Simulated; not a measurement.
A plane-wave DFT run (scalar-relativistic PAW potentials unless the input names others): input and command.

```yaml
crystal:
  lattice:
    - [2.8842351909, 0.0, 0.0]
    - [0.0, 2.8842351909, 0.0]
    - [0.0, 0.0, 2.8842351909]
  atoms:
    - { symbol: Be, position: [0.0, 0.0, 0.0] }
    - { symbol: Pd, position: [0.5, 0.5, 0.5] }
basis:
  ecutwfc: 420
kpoints:
  mp_grid: { grid: [14, 14, 14] }
hamiltonian:
  xc: pbe
  hubbard: { sites: [{ species: Pd, l: d, u_eff: 5.0 }], double_counting: fll }
scf:
  occupations: { method: gaussian, width: 0.1 }
  initial_density: { chi_scale: 0.3 }
output:
  forces: true
  eigenvalues: true
  stress: true
```

```bash
dft run input.yaml --threads 1 --pin off --max-ram 2560MiB --backend cpu --events-out ev --progress --plain --runs-dir out
```

Abridged log:
```
Be: projections on atomic orbitals take those of the free atom [He] 2s2, of charge +0.00 (hamiltonian.pseudopotentials.projection_atoms); the dataset's partial waves leave at most 1.1e-9 of an orbital's norm unspanned inside its sphere
Pd: projections on atomic orbitals take those of the free atom [Ar 3d10] 4s2 4p6 4d10, of charge +0.00 (hamiltonian.pseudopotentials.projection_atoms); the dataset's partial waves leave at most 1.0e-5 of an orbital's norm unspanned inside its sphere
Pseudopotentials: kind: paw
Pseudopotential: Be, paw, valence charge 2, recommended cutoff 420 eV (normal)
Pseudopotential: Pd, paw, valence charge 18, recommended cutoff 420 eV (normal)
Functional definition: PBE
Crystal: 2 atoms, lattice volume = 23.993 Å³
Basis set: ecut = 420 eV, 461 PW (Γ), exchange–correlation on 40×40×40 points (8 copies of the dense FFT grid, shifted against one another)
Bands: 14, of which v1, the nominal top of the filled ones, is band 10 counted from 1 (9 counted from 0)
Symmetry: 48 space group operations
Space group: Pm-3m (ITA 221), of the structure as read, at distance tolerance 2.9e-5 Å
k-points: 120 of 2744
Initial density: superposition of atomic densities (chi_scale 0.3, normalization cell, long waves kept (reshape's long-wave potential 0.00 eV rms))
Initial wavefunctions: pseudopotential atomic-orbital guess
Functional: x = pbe(κ = 0.804, μ = 0.21951497), c = pbe(β = 0.06672455)
SCF iter   1: F=—  HF=-7068.194868 eV  |F-HF|=—  |Δ(HF+E_count)|=         —  Δρ=1.74e-1  dr2=9.90e0  ethr=3.10e-3  ⟨swp⟩=5.0  Hψ=9148  notcnv=0
SCF iter   2: F=—  HF=-7066.064114 eV  |F-HF|=—  |Δ(HF+E_count)|=    2.13e0  Δρ=5.04e-2  dr2=4.85e-1  ethr=3.10e-3  ⟨swp⟩=2.9  Hψ=4322  notcnv=0  defer=12
SCF iter   3: F=—  HF=-7065.921281 eV  |F-HF|=—  |Δ(HF+E_count)|=   1.43e-1  Δρ=1.71e-2  dr2=2.78e-2  ethr=2.42e-3  ⟨swp⟩=2.0  Hψ=3067  notcnv=0  defer=15
SCF iter   4: F=—  HF=-7065.923280 eV  |F-HF|=—  |Δ(HF+E_count)|=   2.00e-3  Δρ=2.22e-3  dr2=9.66e-4  ethr=1.39e-4  ⟨swp⟩=2.2  Hψ=3052  notcnv=0  defer=15
SCF iter   5: F=—  HF=-7065.923630 eV  |F-HF|=—  |Δ(HF+E_count)|=   3.50e-4  Δρ=1.14e-4  dr2=4.09e-6  ethr=4.83e-6  ⟨swp⟩=2.6  Hψ=2900  notcnv=0  defer=15
SCF iter   6: F=—  HF=-7065.923628 eV  |F-HF|=—  |Δ(HF+E_count)|=   1.60e-6  Δρ=1.49e-5  dr2=5.35e-8  ethr=5.00e-10  ⟨swp⟩=4.8  Hψ=8297  notcnv=0
SCF iter   7: F=-7065.923628 eV  HF=-7065.923628 eV  |F-HF|=3.26e-9  |Δ(HF+E_count)|=   3.43e-9  Δρ=3.53e-6  dr2=4.12e-9  ethr=2.68e-10  ⟨swp⟩=2.0  Hψ=5084  notcnv=0
SCF 1 converged in 7 iterations: F = -7065.923628 eV  dr2 = 4.12e-9
SCF converged after 7 iterations
Free energy (F): -7065.923628 eV
Harris-Foulkes:  -7065.923628 eV  (|F-HF|=3.26e-9)
Internal energy: -7065.919269 eV  (E = F + TS)
E sigma→0 (E₀):  -7065.921449 eV
Entropy (-TS):   -0.004359 eV (-2.179 meV/atom)
Fermi energy:    15.120312 eV
--- Forces (eV/Å), atoms counted from 1 ---
  atom   1  Be     0.00000000     0.00000000     0.00000000
  atom   2  Pd     0.00000000     0.00000000     0.00000000
--- Stress (GPa, compression-positive) ---
       -8.767601       0.000000       0.000000
        0.000000      -8.767601       0.000000
        0.000000       0.000000      -8.767601
  P = ⅓ Tr σ = -8.7676 GPa (-87.676 kbar)
Occupation matrices written to <dir>
```

Apart from outputs and empty bands, the input differs from a reference run on usual settings in scf.initial_density.chi_scale: not typed → 0.3; hamiltonian.hubbard: not typed → {"sites": [{"species": "Pd", "l": "d", "u_eff": 5.0}], "double_counting": "fll"}. The reference, at the same geometry (not necessarily relaxed), gave pressure -8.86 GPa, largest force 0.000 eV/Å, no gap on the mesh. This run converged in 7 SCF iterations (reference: 6) with an energy at zero smearing 405 meV/atom above the reference's (the Hamiltonian itself differs), pressure -8.77 GPa, largest force 0.000 eV/Å, no gap on the mesh.

The run took 4 s on 1 thread of Arm Neoverse V1, with other jobs on the host, peak memory 0.31 GiB.